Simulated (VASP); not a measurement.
Wanted: the native input for a VASP 6.6.1 run.

```yaml
Task: single point
Functional: PBE
Potentials_or_basis: VASP PAW PBE potentials, release 64 (Sc_sv, H)
Cutoff: 520 eV
k_mesh: 8 × 8 × 8
Occupations: gaussian, width 0.1 eV
Spin: no spin polarisation
Dipole_correction: no
Further_INCAR_settings: ALGO = Fast; EDIFF = 1e-06; NBANDS = 13
```

The structure of ScH lies in POSCAR:

```
ScH
1.0
    0.0000000000      2.1451067110      2.1451067110
    2.1451067110      0.0000000000      2.1451067110
    2.1451067110      2.1451067110      0.0000000000
Sc H
1 1
Direct
    0.0000000000      0.0000000000      0.0000000000
    0.5000000000      0.5000000000      0.5000000000
```

The cell comes from a database or a generator and needn't be the stable form of this composition.

The cell isn't the ideal one: Fe -> Sc on all its sites, cell and atoms relaxed.

One way to write it, as run:

INCAR

```
SYSTEM = ScH
  ALGO = Fast
  EDIFF = 1E-6
  ENCUT = 520
  GGA = PE
  ISIF = 2
  ISMEAR = 0
  LASPH = .True.
  LCHARG = .False.
  LREAL = .False.
  LWAVE = .False.
  NBANDS = 13
  NELM = 100
  PREC = Accurate
  SIGMA = 0.1
```

KPOINTS

```
k-points
0
Gamma
  8 8 8
  0 0 0
```

Potentials or basis: VASP PAW PBE potentials, release 64 (Sc_sv, H).

The run is started by

```sh
$ cat potpaw_PBE.64/Sc_sv/POTCAR potpaw_PBE.64/H/POTCAR > POTCAR
$ mpirun -np 1 vasp_std > vasp.out
```

It gave:

```yaml
Pressure: 18.4 GPa
Band_gap_on_the_k_mesh: none (metal or under the smearing width)
```

Caveat: so large a pressure means that the cell lies far from this level's equilibrium, or that cutoff or potentials fall short.

It took 6.1 s on 1 thread of AMD EPYC 9R45 96-Core Processor (Zen 5), on a shared host, peak memory 0.11 GiB.
